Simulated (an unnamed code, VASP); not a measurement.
## Cr: VASP beside the unnamed code

File INCAR:

```
SYSTEM = Cr
  PREC = Accurate
  ENCUT = 600
  EDIFF = 1E-6
  ISMEAR = 0
  SIGMA = 0.1
  LREAL = .FALSE.
  LASPH = .TRUE.
  NELM = 100
  ALGO = Fast
  ISIF = 3
  LWAVE = .FALSE.
  LCHARG = .FALSE.
  GGA = PE
  IVDW = 12
  IBRION = 2
  NSW = 100
  EDIFFG = -0.005
```

Contents of KPOINTS:

```
regular mesh
0
G
  20 20 20
  0 0 0
```

File POSCAR:

```
Cr
1.0
   -1.4114709093      1.4114709093      1.4114709093
    1.4114709093     -1.4114709093      1.4114709093
    1.4114709093      1.4114709093     -1.4114709093
Cr
1
Direct
    0.0000000000      0.0000000000      0.0000000000
```

Input for the unnamed code:

```yaml
crystal:
  lattice:
    - [-1.4114709093, 1.4114709093, 1.4114709093]
    - [1.4114709093, -1.4114709093, 1.4114709093]
    - [1.4114709093, 1.4114709093, -1.4114709093]
  atoms:
    - { symbol: Cr, position: [0.0, 0.0, 0.0] }
basis:
  ecutwfc: 420
kpoints:
  mp_grid: { grid: [20, 20, 20] }
hamiltonian:
  xc: pbe
  dispersion: d3bj
scf:
  occupations: { method: gaussian, width: 0.1 }
output:
  forces: true
  stress: true
  eigenvalues: true
relax:
  adjacent_minimum: "off"
  f_tol: 0.005
  max_steps: 80
  cell: { stress_tol: 0.05 }
```

Alike in both runs: task relaxation of cell and atoms; functional PBE; dispersion D3(BJ); k mesh 20 × 20 × 20; occupations gaussian, width 0.1 eV; no spin polarisation.

|  | VASP | unnamed code |
| --- | --- | --- |
| version | VASP 6.6.1 | unnamed code |
| potentials or method | VASP PAW PBE potentials, release 64 (Cr_pv) | scalar-relativistic, plane waves, PAW |
| plane-wave cutoff (eV) | 600 | 420 |
| valence electrons in the cell | 12 | 14 |

|  | VASP | unnamed code | unnamed code less VASP |
| --- | --- | --- | --- |
| gap on the k mesh at the Fermi level, each at its own relaxed structure (eV) | none | none | - |
| relaxed volume (Å³/atom) | 11.21 | 11.23 | +0.023 |
| relaxed cell length with the largest relative difference (Å) | 2.442 | 2.444 | +0.0017 |

A gap of «none» marks a metal or a gap that the smearing closes. The two sets of potentials don't hold the same shells in valence.

Caveats: the run has no spin polarisation; pairwise dispersion overbinds metals, which lowers pressure and volume. Spin polarisation is off, so any magnetic state and its effect on volume and gap are missing.

Run times:

|  | VASP | unnamed code |
| --- | --- | --- |
| wall time | not given | 7.9 s |
| run on | 1 core | 4 threads |
| processor | Intel Xeon Platinum 8375C (Ice Lake) | Intel Xeon at 2.5 GHz (Skylake/Cascade Lake) |
| launch command | `mpirun -np 1 vasp_std > vasp.out` | `dft run input.yaml --threads 4 --pin off --max-ram 10240MiB --backend cpu --events-out ev --progress --plain --runs-dir out` |

Each time is that of a single run on a shared host, so it is rough. The unnamed code's time covers its whole relaxation, of 4 steps. The unnamed code was a development build.
